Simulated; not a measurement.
GaAs: the effect of functional

The system is GaAs.

```
CELL_PARAMETERS angstrom
2.72753 0.00000 0.00000
0.00000 5.37283 0.00000
0.00000 0.00000 2.87745
ATOMIC_POSITIONS crystal
As 0.00000 0.00000 0.00061
Ga 0.00000 0.50000 0.64939
```

Measurements of this composition are mostly on another form, of space group No. 216.

The cell isn't the ideal one: volume scaled by 1.06.

Alike in all runs:

| Quantity | Value |
| --- | --- |
| Program | unnamed code |
| Task | single point |
| Potentials or basis | all-electron LAPW, scalar-relativistic |
| Cutoff | 247 eV (chosen from the basis error) |
| Basis error allowed | 0.001 eV/atom |
| k mesh | 10 × 5 × 9 |
| Occupations | fermi-dirac, width 0.05 eV |
| Spin | no spin polarisation |

Problem. One run gave: pressure -5.4 GPa; largest force 0.15 eV/Å. Which functional did it use?
A. r2SCAN
B. PBEsol
C. LDA

Solution. A.

```csv
functional,pressure (GPa),largest force (eV/Å)
LDA,-7.8,0.11
PBEsol,-6.4,0.09
r2SCAN,-5.4,0.15
```

Wall-clock times with 2 atoms in the input: LDA single point, 44 s; PBEsol single point, 45 s; r2SCAN single point, 49 s. They ran on one thread of Arm Neoverse V1. Each time covers all that its run computed. The hosts were shared with other jobs. The program was a development build.
